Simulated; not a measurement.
A run on Cd5B3O9F

```yaml
crystal:
  lattice:
    - [4.0285, -7.983, 0.0]
    - [4.0285, 7.983, 0.0]
    - [-0.6021197902, 0.0, 3.3940036473]
  atoms:
    - { symbol: Cd, position: [0.24630666, 0.24630666, 0.7898854991] }
    - { symbol: Cd, position: [0.9724248723, 0.7350095703, 0.0745607683] }
    - { symbol: Cd, position: [0.7350095703, 0.9724248723, 0.0745607683] }
    - { symbol: Cd, position: [0.6518435147, 0.2985605386, 0.4173557632] }
    - { symbol: Cd, position: [0.2985605386, 0.6518435147, 0.4173557632] }
    - { symbol: B, position: [0.9595246398, 0.3532920015, 0.8339291004] }
    - { symbol: B, position: [0.3532920015, 0.9595246398, 0.8339291004] }
    - { symbol: B, position: [0.5970520804, 0.5970520804, 0.4660631191] }
    - { symbol: O, position: [0.8957556346, 0.4406625945, 0.0304343915] }
    - { symbol: O, position: [0.4406625945, 0.8957556346, 0.0304343915] }
    - { symbol: O, position: [0.7586687669, 0.6079614218, 0.5122269164] }
    - { symbol: O, position: [0.6079614218, 0.7586687669, 0.5122269164] }
    - { symbol: O, position: [0.1509323179, 0.4398504981, 0.8502950462] }
    - { symbol: O, position: [0.4398504981, 0.1509323179, 0.8502950462] }
    - { symbol: O, position: [0.4245125345, 0.4245125345, 0.3714438883] }
    - { symbol: O, position: [0.8257516068, 0.1739199798, 0.6271983485] }
    - { symbol: O, position: [0.1739199798, 0.8257516068, 0.6271983485] }
    - { symbol: F, position: [0.0403907678, 0.0403907678, 0.1847068246] }
kpoints:
  mp_gri: { grid: [3, 3, 6] }
scf:
  occupations: { method: fermi_dirac, width: 0.02 }
  max_iter: 80
hamiltonian:
  xc: pbe
  pseudopotentials: { kind: paw }
output:
  forces: true
  stress: true
  populations: true
  efg:
    quadrupole_moments_barn: { B: 0.04059, O: -0.02558 }
    contact_densities: true
```

```sh
dft run input.yaml --threads 2 --pin off --max-ram 5120MiB --backend cpu --events-out ev --progress --plain --runs-dir out
```

Q: What happens when this input is run?

A: The program refused the input. The input holds a misspelt key. The program says:

```
Error: YAML parse error: error: line 26 column 3: unknown field `mp_gri`, expected one of mp_grid, list, band_path, initial_grid, further_shifts
  --> <input>:26:3
   |
24 |     - { symbol: F, position: [0.0403907678, 0.0403907678, 0.1847068…
25 | kpoints:
26 |   mp_gri: { grid: [3, 3, 6] }
   |   ^ unknown field `mp_gri`, expected one of mp_grid, list, band_path, initial_grid, further_shifts
27 | scf:
28 |   occupations: { method: fermi_dirac, width: 0.02 }
   |
```

Against a sound input the change was `kpoints.mp_grid`: mp_grid → mp_gri; `scf.max_iter`: not typed → 80.

With the sound settings the run converges and gives V_zz (10²¹ V/m²) Cd1 4.74 (η 0.31), Cd2 5.30 (η 0.91), Cd4 4.51 (η 0.06), B6 2.63 (η 0.07), B8 2.64 (η 0.04), O9 -4.92 (η 0.93), among others; a site carries the number of its first atom in the input. These hold for the positions as typed, which a relaxation reached. Without spin–orbit coupling (the program notes it for Cd) the gradients can shift by some per cent, and by up to a factor of two, as the program warns.
